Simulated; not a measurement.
# CaP2Rh2 under changes of volume

One of the cells (15.588 Å³/atom); the others are scaled copies at fixed shape and fractional positions:

```xyz
5
Lattice="-2.0078 2.0078 4.8337 2.0078 -2.0078 4.8337 2.0078 2.0078 -4.8337" Properties=species:S:1:pos:R:3 pbc="T T T"
Rh    2.0078    0.0000    2.4169
Rh    0.0000    2.0078    2.4169
Ca    0.0000    0.0000    0.0000
P     0.0000    0.0000    3.7168
P     0.0000    0.0000    5.9506
```

The cell is a database's computed one.

- Program: an electronic-structure code
- Functional: PBE
- Potentials or basis: built-in PAW
- Cutoff: 420 eV (not typed: the program's choice for these potentials)
- k mesh: 9 × 9 × 9
- Occupations: fermi-dirac, width 0.05 eV
- Spin: no spin polarisation

```tsv
volume (Å³/atom)	energy over the lowest point (meV/atom)	pressure (GPa)	largest force (eV/Å)
14.653	48.20	13.9	0.489
14.965	25.29	9.7	0.309
15.277	10.17	5.9	0.144
15.588	?	?	?
15.900	0.00	-0.4	0.149
16.212	3.52	-3.1	0.278
16.524	11.97	-5.5	0.397
```

What does the run at 15.588 Å³/atom give?

Energy over the lowest point 1.99 meV/atom; pressure 2.6 GPa; largest force 0.008 eV/Å.

Worked out: A Birch-Murnaghan fit of order 3 (a polynomial in V^(-2/3)) to the other rows has its minimum at 15.85 Å³/atom with B0 = V·E''(V) = 147 GPa and B' = 4.8 at fixed shape and positions, which overstates the stiffness. It gives 2.01 meV/atom at 15.588 Å³/atom, against the run's 1.99, and -dE/dV = 2.6 GPa, against 2.6.

Energies are extrapolated to zero smearing.

Timing: 7 timed runs behind this (PBE single point; inputs of 5 atoms) needed 6.3 to 9 s of wall time each (median 8.2 s), on 2 threads of Arm Neoverse V1. Launch command: `dft run input.yaml --threads 2 --pin off --max-ram 5120MiB --backend cpu --events-out ev --progress --plain --runs-dir out`. The hosts were shared, so the times are rough. The program was a development build.
